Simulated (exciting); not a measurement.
A run of exciting sodium:

File input.xml:

```xml
<input>
  <title>YSe</title>
  <structure speciespath="./" tshift="false">
    <crystal scale="1">
      <basevect>0.000000000000 5.388554044370 5.388554044370</basevect>
      <basevect>5.388554044370 0.000000000000 5.388554044370</basevect>
      <basevect>5.388554044370 5.388554044370 0.000000000000</basevect>
    </crystal>
    <species speciesfile="Y.xml" rmt="2.3">
      <atom coord="0.500000000000 0.500000000000 0.500000000000"/>
    </species>
    <species speciesfile="Se.xml" rmt="2">
      <atom coord="0.000000000000 0.000000000000 0.000000000000"/>
    </species>
  </structure>
  <groundstate do="fromscratch" ngridk="8 8 8" rgkmax="9" gmaxvr="14" lmaxapw="10" lmaxmat="10" lmaxvr="8" xctype="GGA_PBE" stype="Gaussian" swidth="0.00073499" nempty="14" ValenceRelativity="iora*" epsengy="1e-05" epspot="1e-05" maxscl="60" tforce="true" outputlevel="low"/>
  <properties>
    <chargedensityplot>
      <plot3d>
        <box grid="21 21 21">
          <origin coord="0 0 0"/>
          <point coord="1 0 0"/>
          <point coord="0 1 0"/>
          <point coord="0 0 1"/>
        </box>
      </plot3d>
    </chargedensityplot>
    <elfplot>
      <plot3d>
        <box grid="21 21 21">
          <origin coord="0 0 0"/>
          <point coord="1 0 0"/>
          <point coord="0 1 0"/>
          <point coord="0 0 1"/>
        </box>
      </plot3d>
    </elfplot>
    <exccplot>
      <plot3d>
        <box grid="21 21 21">
          <origin coord="0 0 0"/>
          <point coord="1 0 0"/>
          <point coord="0 1 0"/>
          <point coord="0 0 1"/>
        </box>
      </plot3d>
    </exccplot>
  </properties>
</input>
```

Potentials or basis: all-electron LAPW+lo, shipped species files, valence relativity iora*.

The run is started by

```bash
$ OMP_NUM_THREADS=1 exciting_smp
```

Hardware: 1 thread of Arm Neoverse V2, on a shared host.

**Question.** Estimate the wall time of this run.

**Answer.** Run time: 2.6 min on 1 thread of Arm Neoverse V2, with other jobs on the host, peak memory 0.14 GiB. Counts: scf iterations 14.
